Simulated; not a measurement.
A run of the program:

input.yaml

```yaml
crystal:
  lattice:
    - [0.0, 2.8385, 2.8385]
    - [2.8385, 0.0, 2.8385]
    - [2.8385, 2.8385, 0.0]
  atoms:
    - { symbol: Yb, position: [0.5, 0.5, 0.5], spin: 1.0 }
    - { symbol: S, position: [0.0, 0.0, 0.0] }
hamiltonian:
  xc: pbe
  pseudopotentials: { kind: paw }
magnetization:
  spin_polarized: true
kpoints:
  mp_grid: { grid: [8, 8, 8] }
scf:
  occupations: { method: fermi_dirac, width: 0.05 }
output:
  forces: true
  stress: true
  eigenvalues: true
  write_density: true
  write_potential: true
  elf: true
  volumetric_format: npy
relax:
  f_tol: 0.01
  max_steps: 40
  cell: { stress_tol: 0.05 }
```

Potentials or basis: built-in PAW.

Launch:

```bash
$ dft run input.yaml --threads 2 --pin off --max-ram 5632MiB --backend cpu --events-out ev --progress --plain --runs-dir out
```

Hardware: 2 threads of Intel(R) Xeon(R) Platinum 8488C (Sapphire Rapids) (shared host).

Problem. How long does it take, and how much memory?

Solution. It took 11 s on 2 threads of Intel(R) Xeon(R) Platinum 8488C (Sapphire Rapids) (shared host), peak memory 0.4 GiB. Counts: scf iterations 48, plane waves 869, k points 29, bands 20, ion steps 5.
